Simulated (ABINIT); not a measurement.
Runs of ABINIT 10.8.3 (patched build) on TiPt. It takes space group Pm-3m (No. 221, cubic). The conventional cell has a = 3.192 Å, b = 3.192 Å, c = 3.192 Å, α = 90.00°, β = 90.00°, γ = 90.00°. Pt (site symmetry m-3m) has 8 Ti at 2.76 Å as nearest neighbours. Ti (site symmetry m-3m) has 8 Pt at 2.76 Å as nearest neighbours. 

```tsv
potentials or basis	cutoff (eV)	V0 of scaled cells (Å³/atom)	B0 (GPa)
SG15 NC PBE v1.2	952	16.12	(a)
PseudoDojo NC SR PBE v0.4.1 standard	1143	16.07	183
PseudoDojo NC SR PBE v0.5 stringent	1143	16.07	183
PseudoDojo NC SR PBE v0.5 standard	1143	16.07	183
PseudoDojo NC SR PBE v0.4 stringent	1143	16.07	183
```

Alike in all rows: task equation of state; level PBE; no spin polarisation; cell as given; k mesh 8 × 8 × 8; smearing fermi-dirac 0.05 eV.

Task: Estimate the missing entries.

Result: (a) 182.

Caveats: pressures at fixed basis lie under the slope of the energies.

Time and hardware: 5 timed runs behind this (PBE equation of state; inputs of 2 atoms) took 6.6 to 9.5 min of wall time each (median 9.4 min), on one thread of Arm Neoverse V1. Launch command: `abinit run.abi > log 2>&1`. The hosts were shared with other jobs.
